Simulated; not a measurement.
**KP (P2_12_12_1): the band gap by level of theory**

All numbers come from an electronic-structure code. Spin-unpolarised throughout; all numbers are computed.

The cell is a 16-atom cell of KP (P2_12_12_1) from a materials database; cell and atoms were relaxed with r2SCAN. Space group P2_12_12_1 (No. 19), orthorhombic; conventional cell a = 6.031 Å, b = 6.533 Å, c = 11.337 Å, 27.92 Å³ an atom. K has 7 P at 3.22–3.73 Å; K has 7 P at 3.19–3.78 Å; P has 2 P at 2.25–2.27 Å and 7 K at 3.22–3.78 Å; P has 2 P at 2.25–2.27 Å and 7 K at 3.19–3.73 Å.

Relaxed lattice by functional, symmetry kept:
```csv
functional,k mesh,a (Å),b (Å),c (Å),volume (Å³/atom)
PBE,4×4×2,6.106,6.612,11.426,28.83
r2SCAN,4×4×2,6.031,6.533,11.337,27.92
```

On this one geometry the levels give:
```csv
level,k mesh,gap (eV),kind,edges,least direct gap (eV)
PBE,4×4×2,1.09,direct,Γ,1.09
r2SCAN,4×4×2,1.36,direct,Γ,1.36
HSE06,4×2×2,1.77,direct,Γ,1.77
PBE0,4×2×2,2.45,direct,Γ,2.45
```
PBE: smearing of 0.02 eV; the others have fixed occupations.
Wave cutoffs: 420 eV, 500 eV (r2SCAN).

With HSE06 the gap is 1.77 eV and direct, at Γ.

r2SCAN covers 39 % of the step from PBE to HSE06. All these functionals give a gap of the same kind, direct.

r2SCAN (ground state on 4×4×2): ε∞: 7.82, 4.67 and 4.60 along x, y and z. Born charges, averaged over directions: K +1.10 to +1.13, P -1.12 e. The program notes that the ground state's band table doesn't vouch for all the bands that the response reads.

The meshes of the hybrids are coarse, so their gaps aren't converged to the digits shown.

Cost: 7 timed runs behind this (inputs of 16 atoms) took 7.5 s to 2.1 min of wall time each (median 18 s), on one NVIDIA H100 GPU, with 2 threads of AMD EPYC 7R13 (Zen 3). For example: r2SCAN single point, 7.5 s; PBE band structure, 7.7 s; PBE relaxation, 16 s; r2SCAN relaxation, 18 s; HSE06 single point, 57 s; PBE0 single point, 87 s. Each time covers all that its run computed. The hosts were shared, and the program was a development build.
